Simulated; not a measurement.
## Ti₃Al (P6_3/mmc) under several functionals

Plane-wave DFT with scalar-relativistic PAW potentials. The same structure was relaxed (cell and atoms, symmetry kept) in separate runs at each level. No spin polarisation.

Question: How do the levels PBE, PBEsol, r2SCAN compare?

Answer:
| level | cutoff (eV) | k mesh | V (Å³/atom) | a (Å) | c (Å) | B0 (GPa) |
| --- | --- | --- | --- | --- | --- | --- |
| PBEsol | 420 | 6×6×8 | 16.137 | 5.688 | 4.608 | – |
| r2SCAN | 500 | 6×6×8 | 16.558 | 5.747 | 4.631 | – |
| PBE | 420 | 9×9×8 | 16.689 | 5.755 | 4.654 | 114 |

The usual order of volumes, PBEsol < PBE, holds here (16.137, 16.689 Å³/atom). As a rule PBEsol, built on the gradient expansion of slowly varying densities, lies between LDA and PBE; PBE's stronger gradient term for exchange weakens bonds. r2SCAN lies 0.8 % under PBE in volume.

Cost: 10 of the runs behind this (inputs of 8 atoms) took 15 to 47 s of wall time each (median 20 s), on 2 to 4 threads of various Arm Neoverse and Intel Xeon processors. The hosts were shared, and the program was a development build.
